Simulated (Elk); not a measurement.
# LaZn: a single-point run

Aim: a sound single-point run of LaZn.

Method: DFT, LDA (Perdew-Wang), all-electron APW+lo, Dirac cores, scalar-relativistic bands; ground state, in Elk 11.2.3 (patched build).

3 further runs of the same task are left out: 3 set aside as unsound or not needed.

## 1. The system as given

The structure is cubic, space group Pm-3m (No. 221). Conventional cell: a = 3.750 Å, b = 3.750 Å, c = 3.750 Å, α = 90.00°, β = 90.00°, γ = 90.00°. Around La (site symmetry m-3m) lie 8 Zn at 3.25 Å. Zn (site symmetry m-3m) is surrounded by 8 La at 3.25 Å.

Structure file:

```xyz
2
Lattice="3.7500 0.0000 0.0000 0.0000 3.7500 0.0000 0.0000 0.0000 3.7500" Properties=species:S:1:pos:R:3 pbc="T T T"
La    1.8750    1.8750    1.8750
Zn    0.0000    0.0000    0.0000
```

## 2. Input and run

The input, elk.in:

```
tasks
  0

xctype
  3

rgkmax
  7.5

gmaxvr
  14.0

lmaxapw
  9

lmaxo
  7

lmaxi
  2

nrmtscf
  1.5

lradstp
  4

nempty
  5

epspot
  1e-06

epsengy
  0.0001

maxscl
  80

swidth
  0.001

sppath
  './'

avec
  7.08647296735 0.00000000000 0.00000000000
  0.00000000000 7.08647296735 0.00000000000
  0.00000000000 0.00000000000 7.08647296735

atoms
  2
  'la_paw.in'
  1
  0.500000000000 0.500000000000 0.500000000000   0.000 0.000 0.000
  'Zn.in'
  1
  0.000000000000 0.000000000000 0.000000000000   0.000 0.000 0.000

ngridk
  8 8 8
```

Launch:

```
OMP_NUM_THREADS=1 elk
```

What happens when this is run?

The program refused the input before any cycle. The line that matters: «Error(readspecies): error opening species file ./la_paw.in  »

The file name is wrong.

As a rule, give the right file name.
